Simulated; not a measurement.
Runs of the program on CaC2. It takes space group R-3m (No. 166, trigonal). Conventional cell: a = 3.889 Å, b = 3.889 Å, c = 11.862 Å, α = 90.00°, β = 90.00°, γ = 120.00°. Ca (site symmetry -3m) has 6 C at 2.62 Å as nearest neighbours. C (site symmetry 3m) is surrounded by 1 C at 1.26 Å. The cell comes from a database or a generator and needn't be the stable form of this composition.

| level | cutoff (eV) | gap on the mesh (eV) | pressure (GPa) | largest force (eV/Å) |
| --- | --- | --- | --- | --- |
| HSE06 | 420 | 4.45 | (a) | 1.03 |
| PBEsol | 420 | 2.96 | -2.6 | (b) |
| LDA | 420 | 2.90 | -5.3 | 0.39 |
| PBE0 | 420 | 5.21 | -2.2 | 1.06 |
| r2SCAN | 500 | 3.48 | -1.9 | 0.69 |
| r2SCAN0 | 500 | 5.47 | -2.9 | 1.47 |

Alike in all rows: task projected density of states; potentials or basis built-in PAW; no spin polarisation; cell as given; k mesh 5 × 5 × 5; smearing fermi-dirac 0.05 eV.

Q: Estimate the missing entries.

A: (a) -2.1; (b) 0.03.

Caveats: odd divisions of the mesh miss points on the zone boundary, where band edges often lie, so the gap on the mesh can be too wide; the PAW data sets come from PBE, with cores solved anew for the run's functional, which leaves a small shift of forces and pressure; the density of states is complete only up to the lowest level of the last band computed; forces of over 1 eV/Å show positions far from the minimum, so gaps and moduli don't describe the material at rest (some runs); the thresholds are loose for stress (some runs).

A k mesh can miss the band edges.

Timing: 6 timed runs behind this (inputs of 3 atoms) took 1.9 to 28 s of wall time each (median 12 s), on 2 threads of Arm Neoverse V1. Launch command: `dft run input.yaml --threads 2 --pin off --max-ram 5632MiB --backend cpu --events-out ev --progress --plain --runs-dir out`. The hosts were shared, and the program was a development build.
